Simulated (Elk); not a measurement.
# AlP under changes of volume

One of the cells (20.246 Å³/atom); the others are scaled copies at fixed shape and fractional positions:

```
P Al
1.0
     0.00000    2.72550    2.72550
     2.72550    0.00000    2.72550
     2.72550    2.72550    0.00000
P Al
1 1
Direct
  0.75000 0.75000 0.75000
  0.00000 0.00000 0.00000
```

```yaml
Program: Elk 11.2.3 (patched build)
Functional: PBEsol
Potentials_or_basis: APW+lo converged
rgkmax: 10
k_mesh: 8 × 8 × 8
Occupations: fermi-dirac, width 0.05 eV
Spin: no spin polarisation
```

```csv
volume (Å³/atom),energy over the lowest point (meV/atom),gap on the mesh (eV)
19.031,29.79,1.30
19.436,14.49,1.35
19.841,4.77,1.39
20.246,0.09,1.43
20.651,0.00,1.47
21.056,4.05,1.51
21.461,?,?
```

What does the run at 21.461 Å³/atom give?

Energy over the lowest point 11.84 meV/atom; gap on the mesh 1.54 eV.

Worked out: A Birch-Murnaghan fit of order 3 (a polynomial in V^(-2/3)) to the other rows has its minimum at 20.46 Å³/atom with B0 = V·E''(V) = 87 GPa and B' = 3.9. It gives 11.87 meV/atom at 21.461 Å³/atom, against the run's 11.84. A straight line through the other rows of the gap, of slope 2.05 eV per unit of ln V, extrapolates to 1.55 eV, against the run's 1.54.

Energies are extrapolated to zero smearing.

Caveats: some core charge leaks from the spheres.

A mesh can miss the band edges.

Timing: 7 timed runs behind this (PBEsol equation of state; inputs of 2 atoms) took 2.6 to 3.5 min of wall time each (median 2.9 min), on 2 threads of Arm Neoverse V1. Launch command: `OMP_NUM_THREADS=2 elk`. The hosts were shared with other jobs.
